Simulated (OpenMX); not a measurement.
# CdSe (Fm-3m) in OpenMX: further runs, part 2 of 3

OpenMX 3.8.5. The steps go on from the part before.

### 4 Density of states, LDA-PW92, collinear spin, ferromagnetic start (volume scaled by 0.96)

Contents of CdSe.dat:

```
System.CurrrentDirectory             ./
System.Name                          CdSe
DATA.PATH                            ./DFT_DATA13
level.of.stdout                      1
level.of.fileout                     0
Species.Number                       2
<Definition.of.Atomic.Species
  Cd  Cd7.0-s3p2d2           Cd_CA13
  Se  Se7.0-s3p2d2           Se_CA13
Definition.of.Atomic.Species>

Atoms.Number                         2
Atoms.SpeciesAndCoordinates.Unit     AU
<Atoms.SpeciesAndCoordinates
    1  Cd    0.0000000000    0.0000000000    0.0000000000   6.250  5.750
    2  Se    5.3575927116    5.3575927116    5.3575927116   3.000  3.000
Atoms.SpeciesAndCoordinates>

Atoms.UnitVectors.Unit               AU
<Atoms.UnitVectors
     0.0000000000    5.3575927116    5.3575927116
     5.3575927116    0.0000000000    5.3575927116
     5.3575927116    5.3575927116    0.0000000000
Atoms.UnitVectors>

scf.XcType                           LSDA-PW
scf.SpinPolarization                 on
scf.ElectronicTemperature            580.226
scf.energycutoff                     500.0
scf.maxIter                          100
scf.EigenvalueSolver                 band
scf.Kgrid                            9 9 9
scf.Mixing.Type                      rmm-diisk
scf.Init.Mixing.Weight               0.05
scf.Min.Mixing.Weight                0.001
scf.Max.Mixing.Weight                0.3
scf.Mixing.History                   25
scf.Mixing.StartPulay                8
scf.criterion                        1.0e-8
scf.stress.tensor                    on
MD.Type                              nomd
Dos.fileout                          on
Dos.Erange                           -10.0 10.0
Dos.Kgrid                            12 12 12
```

Contents of dos.in:

```
1
1
```

Contents of pdos.in:

```
1
2
1 2
```

Potentials or basis: OpenMX 2013 LDA set, Cd7.0-s3p2d2, Se7.0-s3p2d2, grid cutoff 500 Ry.

Launch:

```sh
> openmx CdSe.dat -nt 1 > CdSe.std
> DosMain CdSe.Dos.val CdSe.Dos.vec < dos.in
> DosMain CdSe.Dos.val CdSe.Dos.vec < pdos.in
```

CdSe.out:

```text
Required cutoff energy (Ryd) for 3D-grids = 500.0000
      Used cutoff energy (Ryd) for 3D-grids = 522.2118, 522.2118, 522.2118
  Num. of grids of a-, b-, and c-axes = 45, 45, 45

  Num.Grid1.    45
  Num.Grid2.    45
  Num.Grid3.    45

  Cell_Volume =    307.566535743604 (Bohr^3)
  GridVol     =      0.003375215756 (Bohr^3)
  Cell vectors (bohr) of the grid cell (gtv)
    gtv_a =  0.000000000000,  0.119057615813,  0.119057615813
    gtv_b =  0.119057615813,  0.000000000000,  0.119057615813
    gtv_c =  0.119057615813,  0.119057615813,  0.000000000000
    |gtv_a| =  0.168372894987
    |gtv_b| =  0.168372894987
    |gtv_c| =  0.168372894987

***********************************************************

***********************************************************
                  SCF history at MD= 1
***********************************************************

   SCF=   1  NormRD=  1.000000000000  Uele= -7.340216261047
   SCF=   2  NormRD=  1.581160681836  Uele= -7.387216882731
   SCF=   3  NormRD=  1.546560578732  Uele= -7.397923132082
   SCF=   4  NormRD=  0.917293357111  Uele= -7.618914507794
   SCF=   5  NormRD=  0.636765613475  Uele= -7.698252498181
   SCF=   6  NormRD=  0.458762909580  Uele= -7.729504028381
   SCF=   7  NormRD=  0.332619117941  Uele= -7.743378680491
   SCF=   8  NormRD=  0.168262645835  Uele= -7.750570502062
   SCF=   9  NormRD=  0.022425457388  Uele= -7.762514809043
   SCF=  10  NormRD=  0.012261245291  Uele= -7.763614967044
   SCF=  11  NormRD=  0.005201886477  Uele= -7.762818297955
   SCF=  12  NormRD=  0.002317949530  Uele= -7.763414283280
   SCF=  13  NormRD=  0.000524166846  Uele= -7.763341527770
   SCF=  14  NormRD=  0.000148820949  Uele= -7.763327131139
   SCF=  15  NormRD=  0.000026040549  Uele= -7.763336038392
   SCF=  16  NormRD=  0.000001753433  Uele= -7.763335142821
   SCF=  17  NormRD=  0.000001039666  Uele= -7.763335131184
   SCF=  18  NormRD=  0.000000430833  Uele= -7.763335132278

***********************************************************
        Total energy (Hartree) at MD = 1
***********************************************************

  Uele.         -7.763335132278

  Ukin.         42.364282289401
  UH0.        -695.633505441957
  UH1.           0.010944992295
  Una.         -35.577063338688
  Unl.          -0.982575378687
  Uxc0.         -8.933935754640
  Uxc1.         -8.933935760358
  Ucore.       644.474237783076
  Uhub.          0.000000000000
  Ucs.           0.000000000000
  Uzs.           0.000000000000
  Uzo.           0.000000000000
  Uef.           0.000000000000
  UvdW           0.000000000000
  Utot.        -63.211550609559

  Note:
[... 19 lines left out ...]
  (see also PRB 72, 045121(2005) for the energy contributions)

  Chemical potential (Hartree)      -0.188709641185

***********************************************************
           Eigenvalues (Hartree) of SCF KS-eq.
***********************************************************

   Chemical Potential (Hatree) =  -0.18870964118509
   Number of States            =  17.99999999999992
   Eigenvalues
              Up-spin           Down-spin

   kloop=0
   k1=  -0.44444 k2=  -0.44445 k3=  -0.44444

    1   -0.64086385889729  -0.64086384438955
    2   -0.49062032591074  -0.49062031931549
    3   -0.49062030374944  -0.49062029715420
    4   -0.48746842643117  -0.48746841852243
    5   -0.47484069018553  -0.47484068481754
    6   -0.47484067017630  -0.47484066480831
[... 8 lines left out ...]
   15    0.28636703130467   0.28636705347361
   16    0.28636827633792   0.28636829850682
   [... 22 higher levels ...]

   kloop=1
   k1=  -0.44444 k2=  -0.44445 k3=  -0.33333

    1   -0.64294605366418  -0.64294603917107
    2   -0.48863671058093  -0.48863670369680
    3   -0.48856561479337  -0.48856560835881
    4   -0.48547310217429  -0.48547309492614
    5   -0.47546937700334  -0.47546937154219
    6   -0.47470695550802  -0.47470695015761
[... 8 lines left out ...]
   15    0.30138704225444   0.30138706758835
   16    0.30466844789493   0.30466846949262
   [... 22 higher levels ...]

   [... 362 further k-points ...]

   kloop=364
   k1=   0.00000 k2=  -0.00000 k3=   0.00000

    1   -0.67548967436104  -0.67548965815650
    2   -0.48197064089263  -0.48197063515808
    3   -0.48197063069342  -0.48197062495887
    4   -0.48091508202239  -0.48091507608872
    5   -0.48091507493135  -0.48091506899768
    6   -0.48091506773336  -0.48091506179969
[... 8 lines left out ...]
   15    0.17929787012768   0.17929789159737
   16    0.17929787310735   0.17929789457706
   [... 22 higher levels ...]

***********************************************************
                   Mulliken populations
***********************************************************

  Total spin moment (muB)   0.000000167

                    Up spin      Down spin     Sum           Diff
      1   Cd      5.854057202  5.854057107  11.708114310   0.000000095
      2   Se      3.145942881  3.145942809   6.291885690   0.000000072

 Sum of MulP: up   =     9.00000 down          =     9.00000
              total=    18.00000 ideal(neutral)=    18.00000

  Decomposed Mulliken populations

    1   Cd          Up spin      Down spin     Sum           Diff
            multiple
  s           0    0.475716959  0.475716926   0.951433885   0.000000032
   sum over m      0.475716959  0.475716926   0.951433885   0.000000032
  s           1   -0.001635890 -0.001635890  -0.003271780   0.000000001
   sum over m     -0.001635890 -0.001635890  -0.003271780   0.000000001
  s           2   -0.004175943 -0.004175945  -0.008351888   0.000000001
   sum over m     -0.004175943 -0.004175945  -0.008351888   0.000000001
   sum over m+mul  0.469905126  0.469905091   0.939810217   0.000000035
  px          0    0.114713949  0.114713938   0.229427887   0.000000012
  py          0    0.114713823  0.114713811   0.229427634   0.000000012
  pz          0    0.114713780  0.114713769   0.229427549   0.000000012
   sum over m      0.344141552  0.344141518   0.688283070   0.000000035
  px          1   -0.009139281 -0.009139283  -0.018278563   0.000000002
  py          1   -0.009139263 -0.009139265  -0.018278528   0.000000002
  pz          1   -0.009139286 -0.009139288  -0.018278574   0.000000002
   sum over m     -0.027417830 -0.027417835  -0.054835665   0.000000006
   sum over m+mul  0.316723723  0.316723682   0.633447405   0.000000041
  d3z^2-r^2   0    0.991661230  0.991661228   1.983322458   0.000000002
  dx^2-y^2    0    0.991661234  0.991661232   1.983322466   0.000000002
  dxy         0    0.995834974  0.995834975   1.991669948  -0.000000001
  dxz         0    0.995834973  0.995834974   1.991669947  -0.000000001
  dyz         0    0.995834957  0.995834959   1.991669916  -0.000000001
   sum over m      4.970827368  4.970827368   9.941654736  -0.000000000
  d3z^2-r^2   1    0.029197451  0.029197445   0.058394896   0.000000005
  dx^2-y^2    1    0.029197639  0.029197634   0.058395273   0.000000005
  dxy         1    0.012735296  0.012735293   0.025470590   0.000000003
  dxz         1    0.012735295  0.012735292   0.025470588   0.000000003
  dyz         1    0.012735304  0.012735301   0.025470606   0.000000003
   sum over m      0.096600986  0.096600966   0.193201952   0.000000020
   sum over m+mul  5.067428354  5.067428334  10.134856687   0.000000020

    2   Se          Up spin      Down spin     Sum           Diff
            multiple
  s           0    0.952156804  0.952156807   1.904313611  -0.000000003
   sum over m      0.952156804  0.952156807   1.904313611  -0.000000003
  s           1    0.007358662  0.007358660   0.014717322   0.000000002
   sum over m      0.007358662  0.007358660   0.014717322   0.000000002
  s           2    0.001936268  0.001936267   0.003872535   0.000000001
   sum over m      0.001936268  0.001936267   0.003872535   0.000000001
   sum over m+mul  0.961451734  0.961451734   1.922903469  -0.000000000
  px          0    0.715782716  0.715782700   1.431565416   0.000000016
  py          0    0.715782786  0.715782769   1.431565555   0.000000016
  pz          0    0.715782817  0.715782800   1.431565617   0.000000016
   sum over m      2.147348318  2.147348269   4.294696587   0.000000049
  px          1   -0.001668467 -0.001668469  -0.003336937   0.000000002
  py          1   -0.001668431 -0.001668433  -0.003336865   0.000000002
  pz          1   -0.001668417 -0.001668419  -0.003336835   0.000000002
   sum over m     -0.005005315 -0.005005321  -0.010010637   0.000000006
   sum over m+mul  2.142343003  2.142342948   4.284685951   0.000000055
  d3z^2-r^2   0    0.016353600  0.016353596   0.032707196   0.000000004
  dx^2-y^2    0    0.016353728  0.016353724   0.032707452   0.000000004
  dxy         0    0.009536358  0.009536357   0.019072715   0.000000001
  dxz         0    0.009536361  0.009536360   0.019072720   0.000000001
  dyz         0    0.009536380  0.009536378   0.019072758   0.000000001
   sum over m      0.061316426  0.061316415   0.122632841   0.000000010
  d3z^2-r^2   1   -0.008039371 -0.008039372  -0.016078743   0.000000001
  dx^2-y^2    1   -0.008039434 -0.008039435  -0.016078868   0.000000001
  dxy         1   -0.001029826 -0.001029828  -0.002059654   0.000000002
  dxz         1   -0.001029825 -0.001029827  -0.002059652   0.000000002
  dyz         1   -0.001029826 -0.001029828  -0.002059654   0.000000002
   sum over m     -0.019168282 -0.019168288  -0.038336570   0.000000007
   sum over m+mul  0.042148144  0.042148127   0.084296271   0.000000017

***********************************************************
       xyz-coordinates (Ang) and forces (Hartree/Bohr)
***********************************************************

<coordinates.forces
  2
    1    Cd     0.00000   0.00000   0.00000   0.000000000102  0.000000000000  0.000000000000
    2    Se     2.83512   2.83512   2.83512  -0.000000000104 -0.000000000000 -0.000000000001
coordinates.forces>

***********************************************************
       Fractional coordinates of the final structure
***********************************************************

     1     Cd     0.00000000000000   0.00000000000000   0.00000000000000
     2     Se     0.50000000000000   0.50000000000000   0.50000000000000
```

Run time: 2.1 min. Hardware: 1 thread of Arm Neoverse V2, shared host; peak memory 0.89 GiB.

What came out:

```yaml
Free_energy: -1720.0800 eV
Pressure: -3.7 GPa
Band_gap_on_the_k_mesh: none (metal or under the smearing width)
Net_moment: 0.00 μB per cell
Mulliken_charges: Cd +0.29; Se -0.29 e
```

States per cell in windows of 1 eV (zero at the Fermi level; states under -8 eV left out):
```csv
from (eV),up,down,Cd1_d,Se2_p,Cd1_p,Se2_d,Cd1_s,Se2_s
-8.0,3.19,3.19,6.21,0.07,0.01,0.03,0.01,0.06
-7.0,0.00,0.00,0.00,0.00,0.00,0.00,0.00,0.00
-6.0,0.03,0.03,0.01,0.02,0.00,0.00,0.02,0.00
-5.0,0.73,0.73,0.10,0.77,0.08,0.01,0.49,0.03
-4.0,0.33,0.33,0.04,0.37,0.06,0.00,0.17,0.03
-3.0,0.57,0.57,0.06,0.79,0.18,0.01,0.09,0.01
-2.0,0.74,0.74,0.09,1.13,0.19,0.02,0.03,0.01
-1.0,0.62,0.62,0.10,1.02,0.08,0.02,0.02,0.01
0.0,0.07,0.07,0.00,0.03,0.02,0.02,0.08,0.00
1.0,0.17,0.17,0.01,0.08,0.05,0.05,0.15,0.01
2.0,0.41,0.41,0.03,0.23,0.12,0.12,0.30,0.03
3.0,0.34,0.34,0.02,0.14,0.16,0.15,0.17,0.04
4.0,0.28,0.28,0.01,0.08,0.21,0.17,0.05,0.04
5.0,0.65,0.65,0.12,0.15,0.48,0.48,0.03,0.05
6.0,0.68,0.68,0.14,0.19,0.45,0.52,0.04,0.01
7.0,0.88,0.88,0.19,0.38,0.51,0.58,0.07,0.02
```

Caveat: Mulliken charges move with the basis; the basis of atomic orbitals isn't converged, which shifts pressures, moduli and gaps.

(Part 2 of 3 ends here.)
